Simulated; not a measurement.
A 4-atom cell of CH (P-3m1) from a materials database was relaxed with 3 functionals in a PAW code, cell and atoms free, the symmetry of the start kept (meshes: PBE-D3(BJ) 12×12×6, r2SCAN+rVV10 12×12×6, PBE-D4 12×12×6). Calculated for a static, non-magnetic cell.

The PBE-D4 result:
```cif
data_structure
_symmetry_space_group_name_H-M 'P-3m1'
_symmetry_Int_Tables_number 164
_cell_length_a 2.5313
_cell_length_b 2.5313
_cell_length_c 4.6738
_cell_angle_alpha 90.000
_cell_angle_beta 90.000
_cell_angle_gamma 120.000
_cell_volume 25.94
loop_
_atom_site_label
_atom_site_type_symbol
_atom_site_symmetry_multiplicity
_atom_site_Wyckoff_symbol
_atom_site_fract_x
_atom_site_fract_y
_atom_site_fract_z
_atom_site_occupancy
H1 H 2 d 0.33333 0.66667 0.78638 1
C1 C 2 d 0.33333 0.66667 0.54907 1
```

Space group P-3m1 (No. 164), trigonal; a = 2.531 Å, c = 4.674 Å in the conventional setting, 6.48 Å³ an atom. H is surrounded by 1 C at 1.11 Å; C is surrounded by 1 H at 1.11 Å and 3 C at 1.53 Å.

Q: What lattice does PBE-D3(BJ) give?

A: a = 2.531 Å, c = 4.611 Å; the volume differs by -1.4 % from PBE-D4's. H has 1 C at 1.11 Å; C has 1 H at 1.11 Å and 3 C at 1.53 Å.

Q: How does the cell change with r2SCAN+rVV10?

A: a = 2.525 Å, c = 4.620 Å; the volume differs by -1.7 % from PBE-D4's. H has 1 C at 1.10 Å; C has 1 H at 1.10 Å and 3 C at 1.53 Å.

Wall times with 4 atoms in the input: PBE band structure, 2.2 s; PBE-D3(BJ) relaxation, 13 s; r2SCAN+rVV10 relaxation, 17 s; PBE-D4 relaxation, 18 s. They ran on 2 threads of Arm Neoverse N1. Launch command: `dft run input.yaml --threads 2 --pin off --max-ram 2211MiB --backend cpu --events-out ev --progress --plain --runs-dir out`. This isn't a like-for-like benchmark. The hosts were shared with other jobs. The program was a development build.
